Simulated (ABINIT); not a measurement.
# SiO2 (P6_422) in ABINIT: single point with PBE

Aim: the single point of SiO2 with PBE.

Program: ABINIT 10.8.3 (patched build). These are calculated values, not measurements. Logs are shortened: lines on timing, memory, paths and dates and some standing lists are left out, and cuts for length are marked. The log counts tension as positive stress, the text compression.

**1. The undisturbed crystal**

Symmetry: P6_422, No. 181, hexagonal system. Conventional cell: a = 5.061 Å, b = 5.061 Å, c = 5.541 Å, α = 90.00°, β = 90.00°, γ = 120.00°. Around Si (site symmetry 222) lie 4 O at 1.61 Å. O (site symmetry 2) has 2 Si at 1.61 Å as nearest neighbours.

The cell comes from a database or a generator and needn't be the stable form of this composition.

**2. Single point, PBE (atoms moved at random, drawn with an rms of 0.05 Å)**

run.abi

```
# Pseudopotentials
pp_dirpath "./"
pseudos "Si.GGA_PBE-JTH.xml, O.GGA_PBE-JTH.xml"

# Structure
acell 3*1.0 Angstrom
rprim
     5.0605222284     0.0000000000     0.0000000000
    -2.5302611142     4.3825408062     0.0000000000
     0.0000000000     0.0000000000     5.5413533100
ntypat 2
znucl 14 8
natom 9
typat 1 1 1 2 2 2 2 2 2
xred
     0.5028780000    -0.0032540000    -0.0027860000
     0.5082360000     0.5028030000     0.6639440000
     0.0032410000     0.5017660000     0.3364180000
     0.2075460000     0.7795540000     0.1745310000
     0.2068240000     0.4150730000     0.5055590000
     0.4173000000     0.2110010000     0.8277000000
     0.8026010000     0.2179900000     0.1582390000
     0.7779570000     0.5910150000     0.4979760000
     0.5876150000     0.7965730000     0.8289420000
chkprim 0
chksymtnons 0
tolsym 1.0e-6

# Plane-wave basis
ecut 23.0
pawecutdg 45.0
pawxcdev 0
pawovlp 30

# k points
kptopt 1
ngkpt 6 6 5
nshiftk 1
shiftk 0.0 0.0 0.0

# Exchange and correlation
ixc 11

# Bands and occupations
nband 30
occopt 3
tsmear 0.00183747

# SCF cycle
nstep 100
tolvrs 1.0e-9

# Output
iomode 3
prtwf 0
prtden 0
prteig 0
prtebands 0
enunit 1
prtvol 2
```

Potentials or basis: JTH PAW PBE v2.0.

On the command line:

```bash
$ abinit run.abi > log 2>&1
```

run.abo:

```text
.Version 10.8.3 of ABINIT
 Symmetries : space group P1 (#  1); Bravais aP (primitive triclinic)
================================================================================
 Values of the parameters that define the memory need of the present run
     intxc =       0    ionmov =       0      iscf =      17    lmnmax =       8
     lnmax =       4     mgfft =      48  mpssoang =       2    mqgrid =    3163
     natom =       9  nloc_mem =       2    nspden =       1   nspinor =       1
    nsppol =       1      nsym =       1    n1xccc =       1    ntypat =       2
    occopt =       3   xclevel =       2
       mpw =        4385          nfft =       97200          nkpt =          92
 PAW method is used; the additional fine FFT grid is defined by:
   mgfftf=        64    nfftf =    230400
================================================================================
================================================================================

--------------------------------------------------------------------------------
------------- Echo of variables that govern the present computation ------------
--------------------------------------------------------------------------------
 -outvars: echo values of preprocessed input variables --------
            acell      1.8897261259E+00  1.8897261259E+00  1.8897261259E+00 Bohr
              amu      2.80855000E+01  1.59994000E+01
          chkprim           0
      chksymtnons           0
             ecut      2.30000000E+01 Hartree
           enunit           1
              ixc          11
         kptrlatt        6    0    0      0    6    0      0    0    5
          kptrlen      5.23582006E+01
            natom           9
            nband          30
            ngfft          45      45      48
          ngfftdg          60      60      64
             nkpt          92
            nstep         100
             nsym           1
           ntypat           2
           occopt           3
        pawecutdg      4.50000000E+01 Hartree
          pawovlp      3.0000000000E+01
         pawxcdev           0
           prtden           0
        prtebands           0
           prteig           0
           prtvol           2
            prtwf           0
            rprim      5.0605222284E+00  0.0000000000E+00  0.0000000000E+00
                      -2.5302611142E+00  4.3825408062E+00  0.0000000000E+00
                       0.0000000000E+00  0.0000000000E+00  5.5413533100E+00
          spgroup           1
           tolsym      1.00000000E-06
           tolvrs      1.00000000E-09
           tsmear      1.83747000E-03 Hartree
            typat      1  1  1  2  2  2  2  2  2
           useylm           1
           xangst      2.5530587668E+00 -1.4260787783E-02 -1.5438210322E-02
                       1.2997166963E+00  2.2035546650E+00  3.6791482821E+00
                      -1.2531978457E+00  2.1990099702E+00  1.8642109978E+00
                      -9.2218402620E-01  3.4164272156E+00  9.6713793455E-01
                      -3.6056220877E-03  1.8190743601E+00  2.8014810381E+00
                       1.5778683006E+00  9.2472049265E-01  4.5865781347E+00
                       3.5100085808E+00  9.5535007034E-01  8.7685820642E-01
                       2.4414464188E+00  2.5901473546E+00  2.7594609559E+00
                       9.5810108272E-01  3.4910136776E+00  4.5934604955E+00
            xcart      4.8245818527E+00 -2.6948983250E-02 -2.9173989382E-02
                       2.4561085972E+00  4.1641148203E+00  6.9525826297E+00
                      -2.3682007099E+00  4.1555265918E+00  3.5228482268E+00
                      -1.7426752472E+00  6.4561117667E+00  1.8276258223E+00
                      -6.8136382593E-03  3.4375523432E+00  5.2940319088E+00
                       2.9817389508E+00  1.7474684741E+00  8.6673765296E+00
                       6.6329549172E+00  1.8053499873E+00  1.6570218614E+00
                       4.6136650827E+00  4.8946691259E+00  5.2146254618E+00
                       1.8105486473E+00  6.5970597525E+00  8.6803823067E+00
             xred      5.0287800000E-01 -3.2540000000E-03 -2.7860000000E-03
                       5.0823600000E-01  5.0280300000E-01  6.6394400000E-01
                       3.2410000000E-03  5.0176600000E-01  3.3641800000E-01
                       2.0754600000E-01  7.7955400000E-01  1.7453100000E-01
                       2.0682400000E-01  4.1507300000E-01  5.0555900000E-01
                       4.1730000000E-01  2.1100100000E-01  8.2770000000E-01
                       8.0260100000E-01  2.1799000000E-01  1.5823900000E-01
                       7.7795700000E-01  5.9101500000E-01  4.9797600000E-01
                       5.8761500000E-01  7.9657300000E-01  8.2894200000E-01
            znucl       14.00000    8.00000

================================================================================

 chkinp: Checking input parameters for consistency.
[... 641 lines left out ...]
    4      0.02245809347844     0.05886254691763    -0.04137123731600
    5     -0.01219472854234    -0.00210268665345    -0.00026953497039
    6      0.01342298202570    -0.02549945895845     0.02363062423555
    7     -0.01016532013609    -0.01258080214301     0.00148108696518
    8      0.08529684212454     0.00832473759281    -0.05873524981298
    9      0.00439896180310    -0.00399890938942     0.00037254054795
 frms,max,avg= 3.0980267E-02 8.5296842E-02   2.331E-05 -3.647E-05 -5.885E-06 h/b

 cartesian forces (eV/Angstrom) at end:
    1     -1.06450335279104     0.75558819153983     0.72313666971730
    2     -3.05009623787192    -0.57326329514201     1.72324676486939
    3     -1.19302324862736    -1.36531153554206     1.40470623641970
    4      1.15484159902137     3.02683386147926    -2.12739455828506
    5     -0.62707815438519    -0.10812449504855    -0.01386004544386
    6      0.69023748792719    -1.31123490006061     1.21513555477206
    7     -0.52272177831103    -0.64693085714274     0.07616055391328
    8      4.38613997421989     0.42807521851057    -3.02028798116991
    9      0.22620371081807    -0.20563218859370     0.01915680520711
 frms,max,avg= 1.5930694E+00 4.3861400E+00   1.199E-03 -1.875E-03 -3.026E-04 e/A
 length scales=  1.889726125908  1.889726125908  1.889726125908 bohr
              =  1.000000000000  1.000000000000  1.000000000000 angstroms
 Fermi (or HOMO) energy (eV) =   1.78884   Average Vxc (eV)=  -8.70257
 Eigenvalues (   eV  ) for nkpt=  92  k points:
 kpt#   1, nband= 30, wtk=  0.00556, kpt=  0.0000  0.0000  0.0000 (reduced coord)
 -18.97093  -17.59962  -17.47287  -16.86303  -16.85090  -16.78427   -8.10732   -8.00305
  -5.23371   -4.97827   -4.88318   -4.76801   -2.40939   -2.39723   -2.35207   -2.05722
  -1.25447   -1.24433   -1.17381   -0.53088   -0.45505    0.03283    0.05181    0.31028
   6.13761    9.33581    9.39600    9.69762    9.81265   10.44014
 kpt#   2, nband= 30, wtk=  0.01111, kpt=  0.1667  0.0000  0.0000 (reduced coord)
 -18.89751  -17.67575  -17.47857  -16.92069  -16.84999  -16.75635   -8.09892   -7.85881
  -5.22727   -5.05713   -4.96318   -4.62565   -2.56060   -2.37607   -2.27950   -1.85059
  -1.45097   -1.29652   -1.22285   -0.63320   -0.50581    0.04564    0.12385    0.24547
   6.52178    9.29081    9.46084    9.82935    9.98201   10.71376
 kpt#   3, nband= 30, wtk=  0.01111, kpt=  0.3333  0.0000  0.0000 (reduced coord)
 -18.70013  -17.90661  -17.47176  -16.97927  -16.85941  -16.73418   -8.16086   -7.42055
  -5.33701   -5.20990   -5.04163   -4.34913   -2.66059   -2.39228   -2.08371   -1.87574
  -1.64617   -1.43930   -1.21650   -0.73172   -0.55213   -0.30247    0.14650    0.42150
   7.43761    9.17618    9.79545   10.12598   10.33755   10.56299
 kpt#   4, nband= 30, wtk=  0.00556, kpt=  0.5000  0.0000  0.0000 (reduced coord)
 -18.52865  -18.10088  -17.46541  -16.99914  -16.86446  -16.72809   -8.19317   -7.13318
[... 428 lines left out ...]
 kpt#  90, nband= 30, wtk=  0.01111, kpt=  0.5000 -0.1667  0.4000 (reduced coord)
 -18.50340  -18.05256  -17.59256  -16.93396  -16.83193  -16.78427   -8.04939   -7.05031
  -6.17088   -4.98834   -4.75011   -4.49738   -2.73504   -2.60289   -2.13030   -1.72798
  -1.61781   -1.30929   -0.83417   -0.75597   -0.46205   -0.27413   -0.09485    0.18982
   8.68034    9.50611    9.79328   10.16697   10.36410   10.69075
 kpt#  91, nband= 30, wtk=  0.01111, kpt= -0.3333 -0.1667  0.4000 (reduced coord)
 -18.50430  -18.06945  -17.54725  -16.95489  -16.84906  -16.77656   -8.06016   -6.97220
  -6.23365   -5.01601   -4.68880   -4.54037   -2.71107   -2.56041   -2.16229   -1.74627
  -1.62503   -1.28975   -0.95241   -0.70821   -0.41271   -0.26878   -0.07448    0.15372
   8.75519    9.31287    9.83659   10.10141   10.41584   10.55394
 kpt#  92, nband= 30, wtk=  0.01111, kpt= -0.1667 -0.1667  0.4000 (reduced coord)
 -18.58099  -18.22895  -17.24717  -16.96888  -16.84971  -16.75025   -8.58944   -6.57479
  -6.08775   -5.13683   -4.84586   -4.40963   -2.59224   -2.43413   -2.06365   -1.87335
  -1.71821   -1.27840   -1.12040   -0.94770   -0.44393   -0.07848    0.10811    0.31314
   8.12944    8.99986    9.65528    9.82706   10.07499   10.79274
 Total charge density [el/Bohr^3]
)     Maximum=    1.0860E+00  at reduced coord.    0.7833    0.6167    0.5000
)Next maximum=    1.0830E+00  at reduced coord.    0.6167    0.8167    0.8281
)     Minimum=   -1.9348E-02  at reduced coord.    0.5000    0.0000    0.0000
)Next minimum=   -1.9275E-02  at reduced coord.    0.0000    0.5000    0.3281
   Integrated=    4.8000E+01

--- !EnergyTerms
iteration_state     : {dtset: 1, }
comment             : Components of total free energy in Hartree
kinetic             :  5.18847399437564E+01
hartree             :  4.25693587039010E+01
xc                  : -2.52782577408772E+01
Ewald energy        : -6.46345976416440E+01
psp_core            :  2.41627125312327E+00
local_psp           : -1.28105847172095E+02
PAW spherical_terms :  1.18419679119099E+01
internal            : -1.09306364741926E+02
'-kT*entropy'       : -9.35039122526176E-14
total_energy        : -1.09306364741926E+02
total_energy_eV     : -2.97437771013663E+03
...

--- !EnergyTermsDC
iteration_state     : {dtset: 1, }
comment             : '"Double-counting" decomposition of free energy'
band_energy         : -1.13530539191763E+01
Ewald energy        : -6.46345976416440E+01
psp_core            :  2.41627125312327E+00
xc_dc               : -3.92021278803220E+01
PAW spherical_terms :  3.46714622373647E+00
internal            : -1.09306361964283E+02
'-kT*entropy'       : -9.35039122526176E-14
total_energy_dc     : -1.09306361964283E+02
total_energy_dc_eV  : -2.97437763455310E+03
...

--- !EnergyTermsWithPAWCore
iteration_state     : {dtset: 1, }
comment             : 'Components of total free energy, including PAW core contributions'
Total energy        : -1.32212647863063E+03
Total energy DC     : -1.32212647585299E+03
Total energy (eV)   : -3.59768942760568E+04
Total energy DC (eV): -3.59768942004733E+04
...

 Cartesian components of stress tensor (hartree/bohr^3)
  sigma(1 1)= -9.73153860E-05  sigma(3 2)=  7.52638521E-05
  sigma(2 2)= -1.61753921E-04  sigma(3 1)=  9.25641368E-05
  sigma(3 3)= -1.48539657E-04  sigma(2 1)= -5.38478314E-05

-Cartesian components of stress tensor (GPa)         [Pressure=  3.9974E+00 GPa]
- sigma(1 1)= -2.86311750E+00  sigma(3 2)=  2.21433898E+00
- sigma(2 2)= -4.75896465E+00  sigma(3 1)=  2.72333093E+00
- sigma(3 3)= -4.37018758E+00  sigma(2 1)= -1.58425790E+00

== END DATASET(S) ==============================================================
================================================================================

 -outvars: echo values of variables after computation  --------
            acell      1.8897261259E+00  1.8897261259E+00  1.8897261259E+00 Bohr
           etotal     -1.0930636196E+02
            fcart     -2.0701294295E-02  1.4693850872E-02  1.4062769249E-02
                      -5.9314928113E-02 -1.1148196152E-02  3.3511814057E-02
                      -2.3200608345E-02 -2.6551082086E-02  2.7317187045E-02
                       2.2458093478E-02  5.8862546918E-02 -4.1371237316E-02
                      -1.2194728542E-02 -2.1026866534E-03 -2.6953497039E-04
                       1.3422982026E-02 -2.5499458958E-02  2.3630624236E-02
                      -1.0165320136E-02 -1.2580802143E-02  1.4810869652E-03
                       8.5296842125E-02  8.3247375928E-03 -5.8735249813E-02
                       4.3989618031E-03 -3.9989093894E-03  3.7254054795E-04
            rprim      5.0605222284E+00  0.0000000000E+00  0.0000000000E+00
                      -2.5302611142E+00  4.3825408062E+00  0.0000000000E+00
                       0.0000000000E+00  0.0000000000E+00  5.5413533100E+00
           strten     -9.7315385955E-05 -1.6175392079E-04 -1.4853965670E-04
                       7.5263852126E-05  9.2564136799E-05 -5.3847831435E-05
           xangst      2.5530587668E+00 -1.4260787783E-02 -1.5438210322E-02
                       1.2997166963E+00  2.2035546650E+00  3.6791482821E+00
                      -1.2531978457E+00  2.1990099702E+00  1.8642109978E+00
                      -9.2218402620E-01  3.4164272156E+00  9.6713793455E-01
                      -3.6056220877E-03  1.8190743601E+00  2.8014810381E+00
                       1.5778683006E+00  9.2472049265E-01  4.5865781347E+00
                       3.5100085808E+00  9.5535007034E-01  8.7685820642E-01
                       2.4414464188E+00  2.5901473546E+00  2.7594609559E+00
                       9.5810108272E-01  3.4910136776E+00  4.5934604955E+00
             xred      5.0287800000E-01 -3.2540000000E-03 -2.7860000000E-03
                       5.0823600000E-01  5.0280300000E-01  6.6394400000E-01
                       3.2410000000E-03  5.0176600000E-01  3.3641800000E-01
                       2.0754600000E-01  7.7955400000E-01  1.7453100000E-01
                       2.0682400000E-01  4.1507300000E-01  5.0555900000E-01
                       4.1730000000E-01  2.1100100000E-01  8.2770000000E-01
                       8.0260100000E-01  2.1799000000E-01  1.5823900000E-01
                       7.7795700000E-01  5.9101500000E-01  4.9797600000E-01
                       5.8761500000E-01  7.9657300000E-01  8.2894200000E-01
 Calculation completed.
```

Wall time 15 min (1 thread of Intel Xeon Platinum 8259CL at 2.50GHz (Skylake/Cascade Lake), shared host); peak memory 0.39 GiB.

What came out:

| Property | Result |
| --- | --- |
| Free energy | -2974.3776 eV |
| Pressure | 4.0 GPa |
| Largest force | 5.343 eV/Å |
| Band gap on the k mesh | 5.62 eV, indirect (least direct gap 5.83 eV) |

Forces in eV/Å, atoms in the order of the input:
```
Si  -1.065  0.756  0.723
Si  -3.050 -0.573  1.723
Si  -1.193 -1.365  1.405
O    1.155  3.027 -2.127
O   -0.627 -0.108 -0.014
O    0.690 -1.311  1.215
O   -0.523 -0.647  0.076
O    4.386  0.428 -3.020
O    0.226 -0.206  0.019
```

Stress tensor (GPa, compression positive):
```
 2.86  1.58 -2.72
 1.58  4.76 -2.21
-2.72 -2.21  4.37
```

Levels at points of the mesh, in eV from the valence-band top:
```csv
k point,band 21,band 22,band 23,band 24,band 25,band 26,band 27,band 28
"(0.00, 0.00, 0.00)",-0.97,-0.48,-0.46,-0.20,5.62,8.82,8.88,9.18
"(0.50, 0.00, 0.00)",-1.18,-0.93,-0.38,-0.02,7.65,8.43,9.59,9.65
"(0.00, 0.50, 0.00)",-1.09,-0.95,-0.39,-0.04,7.60,8.37,9.32,9.76
"(0.50, 0.50, 0.00)",-1.12,-1.01,-0.36,0.00,7.70,8.62,9.32,9.40
```

Caveat: an odd mesh through Γ misses points on the zone boundary, where band edges often lie; the atomic spheres overlap.
